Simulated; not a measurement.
# YbGe₂Pd₂: reading a single point

```xyz
5
Lattice="0.0000 4.2925 0.0000 4.2925 0.0000 0.0000 2.1462 2.1462 -5.0103" Properties=species:S:1:pos:R:3 pbc="T T T"
Yb    0.0000    0.0000    0.0000
Ge    2.1462    2.1462   -1.2526
Ge    4.2925    4.2925   -3.7577
Pd    2.1462    4.2925   -2.5051
Pd    4.2925    2.1462   -2.5051
```

Level: PBE, no spin polarisation; 420 eV; 6×6×6 Γ-centred mesh; fermi-dirac occupations (width 0.1 eV); the program, fixed geometry.

**Question.** What do density and ELF say about some of the short contacts?

**Answer.** Ge–Pd at 2.48 Å: least valence density 0.44 e/Å³ and ELF 0.36 there. Ge–Ge at 2.51 Å: least valence density 0.42 e/Å³ and ELF 0.62 there. Yb–Ge at 3.28 Å: least valence density 0.12 e/Å³ and ELF 0.09 there. Both are smooth PAW fields, read partly inside the augmentation spheres.

**Question.** Is it stable against the elements?

**Answer.** -0.71 eV an atom against the elements' usual phases (free molecules for gases, crystals otherwise, with no correction for O₂ or N₂), so it is bound against them; other compounds may still compete. Relaxing would lower it.

**Question.** Metal or insulator?

**Answer.** It is a metal, with about 3.5 states/eV a cell as the mean within 0.25 eV of the Fermi level, mostly Ge p (28 %), Yb f (28 %) and Pd d (21 %).

**Question.** Is the cell too large or too small?

**Answer.** The pressure is 3.3 GPa (compression positive), so with the atoms held at these fractions the cell would first expand.

**Question.** Which element gives electrons and which takes them?

**Answer.** Bader charges in e: Yb +1.46, Ge -0.10, Pd -0.63. In the mean Yb gives up most and Pd takes most.

Origin: a database entry at a rescaled volume. Caveats: no spin polarisation, so a magnetic state may lie lower; f levels without a U or exact exchange are poorly placed.

It took 75 s on 1 thread of Arm Neoverse V1, with other jobs on the host, peak memory 0.61 GiB, starting from a saved density. The time holds forces, stress, Bader, DOS, bands, ELF.
